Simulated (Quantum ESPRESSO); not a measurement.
YSb:

```
CELL_PARAMETERS angstrom
0.00000 3.09500 3.09500
3.09500 0.00000 3.09500
3.09500 3.09500 0.00000
ATOMIC_POSITIONS crystal
Sb 0.00000 0.00000 0.00000
Y 0.50000 0.50000 0.50000
```

Base run:

| Quantity | Value |
| --- | --- |
| Program | Quantum ESPRESSO 7.5 |
| Functional | PBEsol |
| Potentials or basis | GBRV 1.5 PBEsol |
| Cutoff | 612 eV |
| Density cutoff | 4898 eV |
| k mesh | 8 × 8 × 8 |
| Occupations | fermi-dirac, width 0.05 eV |
| Spin | no spin polarisation |

Its results: band gap on the k mesh none (metal or under the smearing width); pressure -2.3 GPa.

Q: The run is repeated on the same cell with these changes: functional from PBEsol to LDA; potentials or basis from GBRV 1.5 PBEsol to GBRV 1.5 LDA. What comes out?

A: Band gap on the k mesh none (metal or under the smearing width); pressure -4.0 GPa.

Not every run made on this cell is shown here.

Wall-clock times with 2 atoms in the input: LDA band structure, 42 s on 2 MPI ranks of Arm Neoverse V2; PBEsol band structure, 45 s on 2 MPI ranks of Arm Neoverse V1. Each time covers all that its run computed. The hosts were shared, so the times are rough.
